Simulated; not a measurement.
# What is wrong with this input? (Al₃Ni₅)

The input below was meant for crystalline Al₃Ni₅, with PBE, plane waves and PAW.

```yaml
crystal:
  lattice:
    - [3.2778494058, -3.7004715487, 0.0]
    - [3.2778494058, 3.7004715487, 0.0]
    - [0.0, 0.0, 3.72527337]
  atoms:
    - { symbol: Al, position: [0.5, 0.5, 0.0] }
    - { symbol: Al, position: [0.77873701, 0.22126299, 0.5] }
    - { symbol: Al, position: [0.22126299, 0.77873701, 0.5] }
    - { symbol: Ni, position: [0.0, 0.0, 0.0] }
    - { symbol: Ni, position: [0.0, 0.5, 0.0] }
    - { symbol: Ni, position: [0.5, 0.0, 0.0] }
    - { symbol: Ni, position: [0.27589205, 0.27589205, 0.5] }
    - { symbol: Ni, position: [0.72410795, 0.72410795, 0.5] }
basis:
  ecutwfc: 420
kpoints:
  mp_grid: { grid: [8, 8, 10] }
hamiltonian:
  xc: pbe
scf:
  occupations: { method: gaussian, width: 0.1 }
  max_iter: 12
  convergence: { dr2_threshold: "1e-19 eV" }
output:
  forces: true
  stress: true
  eigenvalues: true
```

Command:

```bash
dft run input.yaml --threads 2 --pin off --max-ram 5120MiB --backend cpu --events-out ev --progress --plain --runs-dir out
```

Output, shortened (HF is the Harris–Foulkes energy, dr2 the density residual in eV):

```text
Pseudopotential: Al, paw, valence charge 3, recommended cutoff 420 eV (normal)
Pseudopotential: Ni, paw, valence charge 18, recommended cutoff 420 eV (normal)
Crystal: 8 atoms, lattice volume = 90.372 Å³
Basis set: ecut = 420 eV, 1775 PW (Γ), exchange–correlation on 72×72×50 points (8 copies of the dense FFT grid, shifted against one another)
Bands: 60, of which v1, the nominal top of the filled ones, is band 50 counted from 1 (49 counted from 0)
Symmetry: 8 space group operations
Space group: Cmmm (ITA 65), of the structure as read, at distance tolerance 4.5e-5 Å
k-points: 126 of 640
Initial density: superposition of atomic densities, corrected by the library's trained network
SCF iter   1: HF=-30815.553573 eV  Δρ=1.00e-2  dr2=7.28e-2
SCF iter   2: HF=-30815.547945 eV  Δρ=3.54e-3  dr2=1.11e-2
SCF iter   3: HF=-30815.546966 eV  Δρ=7.42e-4  dr2=7.50e-4
SCF iter   4: HF=-30815.546922 eV  Δρ=2.02e-4  dr2=3.49e-5
   ...
SCF iter  10: HF=-30815.547076 eV  Δρ=3.25e-7  dr2=7.06e-11
SCF iter  11: HF=-30815.547076 eV  Δρ=1.49e-7  dr2=1.61e-11
SCF iter  12: HF=-30815.547076 eV  Δρ=5.76e-8  dr2=2.50e-12
Error: did not converge after 12 iterations: dr2 = 2.50e-12 (threshold 1.00e-19), under the density mixer `msr1`, which `scf.mixing.algorithm: auto` chose by the deck's other keys (type `scf.mixing.algorithm: msr1` to keep it); raise `scf.max_iter`, which need not help a stalled SCF …
```

Task: What is wrong, and how is it cured?

Result: The fault is an SCF threshold too tight for the iterations allowed. The residual can't fall so far within the iterations allowed. The cure is the default threshold.

Fix:

```diff
 scf:
-  max_iter: 12
-  convergence: { dr2_threshold: "1e-19 eV" }
```

Result of the mended run: no gap, a pressure of 6.87 GPa.

Time of the mended run: 59 s on 2 threads of Intel(R) Xeon(R) Processor @ 2.50GHz (Skylake/Cascade Lake), with other jobs on the host, peak memory 0.73 GiB.